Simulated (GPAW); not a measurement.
ZnS (Wurtzite-2H):

```
Zn S
1.0
     3.81100    0.00000    0.00000
    -1.90550    3.30042    0.00000
     0.00000    0.00000    6.23400
Zn S
2 2
Direct
  0.66667 0.33333 0.50000
  0.33333 0.66667 0.00000
  0.66667 0.33333 0.88500
  0.33333 0.66667 0.38500
```

```yaml
Program: GPAW 26.7.0
Task: relaxation of cell and atoms
Functional: revTPSS
Potentials_or_basis: GPAW PAW data sets (gpaw-data 1.2.1)
Cutoff: 600 eV
Basis: pw
k_mesh: 6 × 6 × 3
Occupations: fermi-dirac, width 0.05 eV
Spin: no spin polarisation
```

At the start: pressure 1.3 GPa; volume 19.60 Å³/atom.

**Question.** How do energy, volume and symmetry change on relaxing?

**Answer.** Over 7 steps the energy falls by 6.4 meV/atom and the volume is 19.92 Å³/atom (+1.6 %); space group P6_3mc (No. 186, to 0.05 Å).

Step by step:
| step | energy change (eV) | largest force (eV/Å) | pressure (GPa) | volume (Å³) |
| --- | --- | --- | --- | --- |
| 1 | 0.0000 | 0.3154 | 1.29 | 78.41 |
| 2 | -0.0070 | 0.2685 | 1.12 | 78.54 |
| 3 | -0.0243 | 0.0261 | 0.29 | 79.31 |
| 4 | -0.0245 | 0.0015 | 0.30 | 79.29 |
| 5 | -0.0247 | 0.0102 | 0.26 | 79.34 |
| 6 | -0.0252 | 0.0239 | 0.07 | 79.54 |
| 7 | -0.0254 | 0.0188 | -0.06 | 79.68 |

Final structure:
```cif
data_structure
_symmetry_space_group_name_H-M 'P 1'
_symmetry_Int_Tables_number 1
_cell_length_a 3.8346
_cell_length_b 3.8346
_cell_length_c 6.2573
_cell_angle_alpha 90.000
_cell_angle_beta 90.000
_cell_angle_gamma 120.000
_cell_volume 79.68
loop_
_atom_site_label
_atom_site_type_symbol
_atom_site_fract_x
_atom_site_fract_y
_atom_site_fract_z
_atom_site_occupancy
Zn1 Zn 0.66667 0.33333 0.50452 1
Zn2 Zn 0.33333 0.66667 0.00452 1
S1 S 0.66667 0.33333 0.88049 1
S2 S 0.33333 0.66667 0.38049 1
```

Caveat: the real-space grid changes only in steps as the cell moves; the PAW data sets were made with another functional, which shifts forces and pressure a little.

Timing: the revTPSS cell relaxation behind this (4 atoms in its input) took 17 min on one thread of Arm Neoverse V1. The host was shared, so the time is rough.
